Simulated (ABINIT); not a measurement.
# GaSe (R3m) in ABINIT: single point with PBE

Aim: the single point of GaSe with PBE.

Everything below comes from runs of ABINIT 10.8.3 (patched build). Logs are shortened: lines on timing, memory, paths and dates and some standing lists are left out, and cuts for length are marked. The log counts tension as positive stress, the text compression.

## (1) The structure

The structure is trigonal, space group R3m (No. 160). The conventional cell has a = 3.774 Å, b = 3.774 Å, c = 26.114 Å, α = 90.00°, β = 90.00°, γ = 120.00°. Se (site symmetry 3m) has 3 Ga at 2.47 Å as nearest neighbours. Se (site symmetry 3m) is surrounded by 3 Ga at 2.47 Å. Ga (site symmetry 3m) is surrounded by 1 Ga at 2.44 Å and 3 Se at 2.47 Å. Around Ga (site symmetry 3m) lie 1 Ga at 2.44 Å and 3 Se at 2.47 Å.

Measurements of this composition are mostly on another form, of space group No. 187.

## (2) Single point, PBE

Contents of run.abi:

```
# Pseudopotentials
pp_dirpath "./"
pseudos "Se.upf, Ga.upf"

# Structure
acell 16.957059592 16.957059592 16.957059592
rprim
     0.2103008340     0.1214172431     0.9700677359
    -0.2103008340     0.1214172431     0.9700677359
     0.0000000000    -0.2428344862     0.9700677359
ntypat 2
znucl 34 31
natom 4
typat 1 1 2 2
xred
     0.5759746700     0.5759746700     0.5759746700
     0.7576723700     0.7576723700     0.7576723700
     0.9535395200     0.9535395200     0.9535395200
     0.0468134400     0.0468134400     0.0468134400

# Plane-wave basis
ecut 40.0

# k points
kptopt 1
ngkpt 6 6 6
nshiftk 1
shiftk 0.0 0.0 0.0

# Exchange and correlation
ixc 11

# Bands and occupations
nband 35
occopt 3
tsmear 0.00183747

# SCF cycle
nstep 100
tolvrs 1.0e-10

# Output
iomode 3
prtwf 0
prtden 0
prteig 0
prtebands 0
```

Potentials or basis: PseudoDojo NC SR PBE v0.4.1 standard.

Started as:

```
$ mpirun --bind-to none -np 4 abinit run.abi > log 2>&1
```

run.abo:

```text
.Version 10.8.3 of ABINIT
 Symmetries : space group R3 m (#160); Bravais hR (rhombohedral)
================================================================================
 Values of the parameters that define the memory need of the present run
     intxc =       0    ionmov =       0      iscf =       7    lmnmax =       6
     lnmax =       6     mgfft =     100  mpssoang =       3    mqgrid =    3001
     natom =       4  nloc_mem =       1    nspden =       1   nspinor =       1
    nsppol =       1      nsym =       6    n1xccc =    2501    ntypat =       2
    occopt =       3   xclevel =       2
       mpw =        8782          nfft =     1000000          nkpt =          32
================================================================================
================================================================================

--------------------------------------------------------------------------------
------------- Echo of variables that govern the present computation ------------
--------------------------------------------------------------------------------
 -outvars: echo values of preprocessed input variables --------
            acell      1.6957059592E+01  1.6957059592E+01  1.6957059592E+01 Bohr
              amu      7.89600000E+01  6.97230000E+01
             ecut      4.00000000E+01 Hartree
              ixc          11
         kptrlatt        6    0    0      0    6    0      0    0    6
          kptrlen      4.27930053E+01
            natom           4
            nband          35
            ngfft         100     100     100
             nkpt          32
            nstep         100
             nsym           6
           ntypat           2
           occopt           3
           prtden           0
        prtebands           0
           prteig           0
            prtwf           0
            rprim      2.1030083400E-01  1.2141724310E-01  9.7006773590E-01
                      -2.1030083400E-01  1.2141724310E-01  9.7006773590E-01
                       0.0000000000E+00 -2.4283448620E-01  9.7006773590E-01
          spgroup         160
           tolvrs      1.00000000E-10
           tsmear      1.83747000E-03 Hartree
            typat      1  1  2  2
           xangst     -8.8507315322E-17 -1.1065719635E-16  1.5041057750E+01
                       1.1456841139E-16  8.0783140278E-17  1.9785928907E+01
                      -9.7344651589E-17 -8.0885826971E-17  2.4900822440E+01
                       1.7049905007E-17  1.9200948306E-18  1.2224906601E+00
            xcart     -1.6725458610E-16 -2.0911179495E-16  2.8423479792E+01
                       2.1650292021E-16  1.5265801072E-16  3.7389986782E+01
                      -1.8395473133E-16 -1.5285206044E-16  4.7055734721E+01
                       3.2219650936E-17  3.6284533656E-18  2.3101725391E+00
             xred      5.7597467000E-01  5.7597467000E-01  5.7597467000E-01
                       7.5767237000E-01  7.5767237000E-01  7.5767237000E-01
                       9.5353952000E-01  9.5353952000E-01  9.5353952000E-01
                       4.6813440000E-02  4.6813440000E-02  4.6813440000E-02
            znucl       34.00000   31.00000

================================================================================

 chkinp: Checking input parameters for consistency.

================================================================================
== DATASET  1 ==================================================================

--- !DatasetInfo
iteration_state: {dtset: 1, }
dimensions: {natom: 4, nkpt: 32, mband: 35, nsppol: 1, nspinor: 1, nspden: 1, mpw: 8782, }
cutoff_energies: {ecut:  40.0, pawecutdg:  -1.0, }
electrons: {nelect:   5.80000000E+01, charge:   0.00000000E+00, occopt:   3.00000000E+00, tsmear:   1.83747000E-03, }
meta: {optdriver: 0, ionmov: 0, optcell: 0, iscf: 7, paral_kgb: 0, }
...

 Exchange-correlation functional for the present dataset will be:
  GGA: Perdew-Burke-Ernzerhof functional - ixc=11
  J.P.Perdew, K.Burke, M.Ernzerhof, PRL 77, 3865 (1996)

 Real(R)+Recip(G) space primitive vectors, cartesian coordinates (Bohr,Bohr^-1):
 R(1)=  3.5660838  2.0588794 16.4494964  G(1)=  0.1402098  0.0809502  0.0202640
 R(2)= -3.5660838  2.0588794 16.4494964  G(2)= -0.1402098  0.0809502  0.0202640
 R(3)=  0.0000000 -4.1177589 16.4494964  G(3)=  0.0000000 -0.1619004  0.0202640
 Unit cell volume ucvol=  7.2464669E+02 bohr^3
 Angles (23,13,12)=  2.42799649E+01  2.42799649E+01  2.42799649E+01 degrees

 getcut: wavevector=  0.0000  0.0000  0.0000  ngfft= 100 100 100
         ecut(hartree)=     40.000   => boxcut(ratio)=   2.07195

--- Pseudopotential description ------------------------------------------------
- pspini: atom type   1  psp file is ./Se.upf
12 -101130 2 -1 1214                          pspcod,pspxc,lmax,lloc,mmax
     nproj     2     2     2

- pspini: atom type   2  psp file is ./Ga.upf
12 -101130 2 -1 1902                          pspcod,pspxc,lmax,lloc,mmax
     nproj     2     2     2

   6.29037851E+03                                ecore*ucvol(ha*bohr**3)
--------------------------------------------------------------------------------

================================================================================

--- !BeginCycle
iteration_state: {dtset: 1, }
solver: {iscf: 7, nstep: 100, nline: 4, wfoptalg: 0, }
tolerances: {tolvrs: 1.00E-10, }
...

     iter   Etot(hartree)      deltaE(h)  residm     vres2
 ETOT  1  -386.51879025151    -3.865E+02 1.351E+00 1.477E+05
 ETOT  2  -392.34312448939    -5.824E+00 1.012E-01 2.911E+05
 ETOT  3  -395.01624004106    -2.673E+00 8.534E-02 3.450E+04
 ETOT  4  -395.24714970392    -2.309E-01 5.198E-02 2.061E+04
 ETOT  5  -395.40258457021    -1.554E-01 1.603E-02 8.414E+03
 ETOT  6  -395.45993022841    -5.735E-02 6.245E-03 3.741E+03
 ETOT  7  -395.49644395111    -3.651E-02 4.796E-03 6.520E+02
 ETOT  8  -395.50317758918    -6.734E-03 4.414E-03 5.686E+00
 ETOT  9  -395.50320568902    -2.810E-05 3.100E-03 8.695E-02
 ETOT 10  -395.50320730298    -1.614E-06 4.461E-03 5.904E-03
 ETOT 11  -395.50320736861    -6.563E-08 2.502E-03 5.583E-03
 ETOT 12  -395.50320739564    -2.703E-08 2.049E-03 1.512E-04
 ETOT 13  -395.50320739721    -1.572E-09 1.405E-03 3.326E-05
 ETOT 14  -395.50320739753    -3.147E-10 6.834E-04 3.284E-07
 ETOT 15  -395.50320739757    -3.911E-11 4.007E-04 2.116E-08
 ETOT 16  -395.50320739756     5.912E-12 2.073E-04 4.804E-09
 ETOT 17  -395.50320739755     6.992E-12 9.506E-05 7.913E-10
 ETOT 18  -395.50320739756    -3.581E-12 1.250E-04 9.984E-11

 At SCF step   18       vres2   =  9.98E-11 < tolvrs=  1.00E-10 =>converged.

 Cartesian components of stress tensor (hartree/bohr^3)
  sigma(1 1)= -6.55828410E-05  sigma(3 2)=  0.00000000E+00
  sigma(2 2)= -6.55828369E-05  sigma(3 1)=  0.00000000E+00
  sigma(3 3)= -6.09512639E-05  sigma(2 1)=  0.00000000E+00

--- !ResultsGS
iteration_state: {dtset: 1, }
comment   : Summary of ground state results
lattice_vectors:
- [  3.5660838,   2.0588794,  16.4494964, ]
- [ -3.5660838,   2.0588794,  16.4494964, ]
- [  0.0000000,  -4.1177589,  16.4494964, ]
lattice_lengths: [  16.95706,   16.95706,   16.95706, ]
lattice_angles: [ 24.280,  24.280,  24.280, ] # degrees, (23, 13, 12)
lattice_volume:   7.2464669E+02
convergence: {deltae: -3.581E-12, res2:  9.984E-11, residm:  1.250E-04, diffor: null, }
etotal    :  -3.95503207E+02
entropy   :   0.00000000E+00
fermie    :   1.16016368E-01
cartesian_stress_tensor: # hartree/bohr^3
- [ -6.55828410E-05,   0.00000000E+00,   0.00000000E+00, ]
- [  0.00000000E+00,  -6.55828369E-05,   0.00000000E+00, ]
- [  0.00000000E+00,   0.00000000E+00,  -6.09512639E-05, ]
pressure_GPa:   1.8841E+00
xred      :
- [  5.7597E-01,   5.7597E-01,   5.7597E-01, Se]
- [  7.5767E-01,   7.5767E-01,   7.5767E-01, Se]
- [  9.5354E-01,   9.5354E-01,   9.5354E-01, Ga]
- [  4.6813E-02,   4.6813E-02,   4.6813E-02, Ga]
cartesian_forces: # hartree/bohr
- [  2.65609033E-19,  -1.06083163E-18,  -5.25762809E-03, ]
- [ -8.68818168E-20,   1.56258276E-18,   5.40015532E-03, ]
- [ -3.07565136E-19,  -4.10806763E-19,   8.49054076E-04, ]
- [  1.28837920E-19,  -9.09443654E-20,  -9.91581300E-04, ]
force_length_stats: {min:   8.49054076E-04, max:   5.40015532E-03, mean:   3.12460470E-03, }
...

 Integrated electronic density in atomic spheres:
 ------------------------------------------------
 Atom  Sphere_radius  Integrated_density
    1        2.00000         13.24632025
    2        2.00000         13.24398616
    3        2.00000         10.80199884
    4        2.00000         10.80378317
================================================================================

 ----iterations are completed or convergence reached----

 Mean square residual over all n,k,spin=   26.842E-08; max=  12.496E-05
 reduced coordinates (array xred) for    4 atoms
       0.575974670000      0.575974670000      0.575974670000
       0.757672370000      0.757672370000      0.757672370000
       0.953539520000      0.953539520000      0.953539520000
       0.046813440000      0.046813440000      0.046813440000
 rms dE/dt=  6.2912E-02; max dE/dt=  8.6479E-02; dE/dt below (all hartree)
    1       0.086478840011      0.086478840011      0.086478840011
    2      -0.088836329946     -0.088836329946     -0.088836329946
    3      -0.013973006411     -0.013973006411     -0.013973006411
    4       0.016304518582      0.016304518582      0.016304518582

 cartesian coordinates (angstrom) at end:
    1     -0.00000000000000    -0.00000000000000    15.04105775040074
    2      0.00000000000000     0.00000000000000    19.78592890734760
    3     -0.00000000000000    -0.00000000000000    24.90082244000314
    4      0.00000000000000     0.00000000000000     1.22249066010997

 cartesian forces (hartree/bohr) at end:
    1      0.00000000000000    -0.00000000000000    -0.00525762809498
    2     -0.00000000000000     0.00000000000000     0.00540015531863
    3     -0.00000000000000    -0.00000000000000     0.00084905407590
    4      0.00000000000000    -0.00000000000000    -0.00099158129955
 frms,max,avg= 2.2080998E-03 5.4001553E-03   0.000E+00  0.000E+00  3.948E-07 h/b

 cartesian forces (eV/Angstrom) at end:
    1      0.00000000000000    -0.00000000000000    -0.27035810684903
    2     -0.00000000000000     0.00000000000000     0.27768715136574
    3     -0.00000000000000    -0.00000000000000     0.04366011601144
    4      0.00000000000000    -0.00000000000000    -0.05098916052815
 frms,max,avg= 1.1354506E-01 2.7768715E-01   0.000E+00  0.000E+00  2.030E-05 e/A
 length scales= 16.957059592000 16.957059592000 16.957059592000 bohr
              =  8.973289493923  8.973289493923  8.973289493923 angstroms
 Fermi (or HOMO) energy (hartree) =   0.11602   Average Vxc (hartree)=  -0.33204
 Eigenvalues (hartree) for nkpt=  32  k points:
 kpt#   1, nband= 35, wtk=  0.00463, kpt=  0.0000  0.0000  0.0000 (reduced coord)
  -1.65165   -1.65165   -1.65154   -1.65154   -1.64915   -1.64915   -1.64906   -1.64906
  -1.64831   -1.64823   -0.45397   -0.44887   -0.44887   -0.44633   -0.44633   -0.44611
  -0.44611   -0.44152   -0.44114   -0.44114   -0.41538   -0.40521   -0.14925   -0.03704
   0.05361    0.05361    0.05766    0.05766    0.05816    0.16144    0.18457    0.25035
   0.25035    0.30191    0.30191
      occupation numbers for kpt#   1
   2.00000    2.00000    2.00000    2.00000    2.00000    2.00000    2.00000    2.00000
   2.00000    2.00000    2.00000    2.00000    2.00000    2.00000    2.00000    2.00000
   2.00000    2.00000    2.00000    2.00000    2.00000    2.00000    2.00000    2.00000
   2.00000    2.00000    2.00000    2.00000    2.00000    0.00000    0.00000    0.00000
   0.00000    0.00000    0.00000
 prteigrs : prtvol=0 or 1, do not print more k-points.

--- !EnergyTerms
iteration_state     : {dtset: 1, }
comment             : Components of total free energy in Hartree
kinetic             :  2.82214887802708E+02
hartree             :  1.45200418376839E+02
xc                  : -9.03101486475757E+01
Ewald energy        : -1.85798860432794E+02
psp_core            :  8.68061442591013E+00
local_psp           : -3.72895158934373E+02
non_local_psp       : -1.82594959987170E+02
internal            : -3.95503207396454E+02
'-kT*entropy'       : -1.10307632714410E-09
total_energy        : -3.95503207397558E+02
total_energy_eV     : -1.07621905380193E+04
band_energy         : -4.38654849458348E+01
...

 Cartesian components of stress tensor (hartree/bohr^3)
  sigma(1 1)= -6.55828410E-05  sigma(3 2)=  0.00000000E+00
  sigma(2 2)= -6.55828369E-05  sigma(3 1)=  0.00000000E+00
  sigma(3 3)= -6.09512639E-05  sigma(2 1)=  0.00000000E+00

-Cartesian components of stress tensor (GPa)         [Pressure=  1.8841E+00 GPa]
- sigma(1 1)= -1.92951380E+00  sigma(3 2)=  0.00000000E+00
- sigma(2 2)= -1.92951368E+00  sigma(3 1)=  0.00000000E+00
- sigma(3 3)= -1.79324810E+00  sigma(2 1)=  0.00000000E+00

== END DATASET(S) ==============================================================
================================================================================

 -outvars: echo values of variables after computation  --------
            acell      1.6957059592E+01  1.6957059592E+01  1.6957059592E+01 Bohr
           etotal     -3.9550320740E+02
            fcart      2.6560903273E-19 -1.0608316303E-18 -5.2576280950E-03
                      -8.6881816825E-20  1.5625827590E-18  5.4001553186E-03
                      -3.0756513627E-19 -4.1080676330E-19  8.4905407590E-04
                       1.2883792036E-19 -9.0944365390E-20 -9.9158129955E-04
            rprim      2.1030083400E-01  1.2141724310E-01  9.7006773590E-01
                      -2.1030083400E-01  1.2141724310E-01  9.7006773590E-01
                       0.0000000000E+00 -2.4283448620E-01  9.7006773590E-01
           strten     -6.5582840976E-05 -6.5582836913E-05 -6.0951263906E-05
                       0.0000000000E+00  0.0000000000E+00  0.0000000000E+00
           xangst     -8.8507315322E-17 -1.1065719635E-16  1.5041057750E+01
                       1.1456841139E-16  8.0783140278E-17  1.9785928907E+01
                      -9.7344651589E-17 -8.0885826971E-17  2.4900822440E+01
                       1.7049905007E-17  1.9200948306E-18  1.2224906601E+00
             xred      5.7597467000E-01  5.7597467000E-01  5.7597467000E-01
                       7.5767237000E-01  7.5767237000E-01  7.5767237000E-01
                       9.5353952000E-01  9.5353952000E-01  9.5353952000E-01
                       4.6813440000E-02  4.6813440000E-02  4.6813440000E-02
 Calculation completed.
```

Wall time 12 min (4 MPI ranks of Intel Xeon Platinum 8259CL at 2.50GHz (Skylake/Cascade Lake), shared host); peak memory 1.7 GiB.

What came out:

```yaml
Free_energy: -10762.1905 eV
Pressure: 1.9 GPa
Largest_force: 0.278 eV/Å
Band_gap_on_the_k_mesh: 1.34 eV, direct
Valence_electrons_inside_the_program's_atomic_spheres: Se 13.25, 13.24; Ga 10.80
```

Forces on the atoms (eV/Å):
```
Se   0.000  0.000 -0.270
Se   0.000  0.000  0.278
Ga   0.000  0.000  0.044
Ga   0.000  0.000 -0.051
```

Stress tensor (GPa, compression positive):
```
1.93 0.00 0.00
0.00 1.93 0.00
0.00 0.00 1.79
```

Levels at points of the mesh, in eV from the valence-band top:
```tsv
k point	band 25	band 26	band 27	band 28	band 29	band 30	band 31	band 32	band 33	band 34
(0.00, 0.00, 0.00)	-1.01	-1.01	-0.90	-0.90	-0.89	1.92	2.55	4.34	4.34	5.74
(0.50, 0.00, 0.00)	-3.49	-2.34	-2.12	-2.04	-1.72	1.78	2.07	4.12	4.19	5.05
(0.50, 0.50, 0.00)	-3.40	-2.38	-2.20	-2.07	-1.63	1.74	2.09	3.92	4.17	4.91
(0.50, 0.50, 0.50)	-1.04	-1.04	-0.88	-0.88	0.00	1.34	2.54	4.32	4.32	5.77
```
